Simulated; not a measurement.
## Equation of state of DyAg under PBEsol

It takes space group Pm-3m (No. 221, cubic). Conventional cell: a = 3.623 Å, b = 3.623 Å, c = 3.623 Å, α = 90.00°, β = 90.00°, γ = 90.00°. Dy (site symmetry m-3m) has 8 Ag at 3.14 Å as nearest neighbours. Ag (site symmetry m-3m) has 8 Dy at 3.14 Å as nearest neighbours.

The cell was scaled at fixed shape and fractions and run with an electronic-structure code, all-electron LAPW, scalar-relativistic; PBEsol, k mesh 7 × 7 × 7 on the cell of 2 atoms, fermi-dirac occupations of 0.05 eV, collinear spin, ferromagnetic start, no spin-orbit coupling. Energies are those that the program minimises, any entropy of the smearing included. For a metal such a mesh isn't converged to the digits shown. The magnetic state is the one that the start led to, which needn't be the lowest. Plain semilocal runs treat an open f shell poorly.

```tsv
V (Å³/atom)	energy over the lowest row (meV/atom)
22.3513	10.126
22.8269	3.124
23.3024	0.000
23.7780	0.668
24.2535	4.635
24.7291	?
25.2047	21.053
```

Q: Fit the third-order Birch-Murnaghan form, give V0, B0 and B′, and predict the energy left open.

A: With y = (V0/V)^(2/3), E = E0 + (9 V0 B0/16) [(y - 1)³ B′ + (y - 1)² (6 - 4y)]. Least squares through the rows shown give V0 = 23.4520 Å³/atom, E0 = -0.128 meV, B0 = 58.67 GPa (1 eV/Å³ = 160.218 GPa) and B′ = 4.15, with a largest miss of 0.057 meV. At V = 24.7291 the form with these constants gives 11.497 meV; the run gave 11.531 meV an atom.

Cost: the PBEsol equation of state behind this (2 atoms in its input) took 15 min of wall time on 2 threads of Intel Xeon Platinum 8375C (Ice Lake). The host was shared, and the program was a development build.
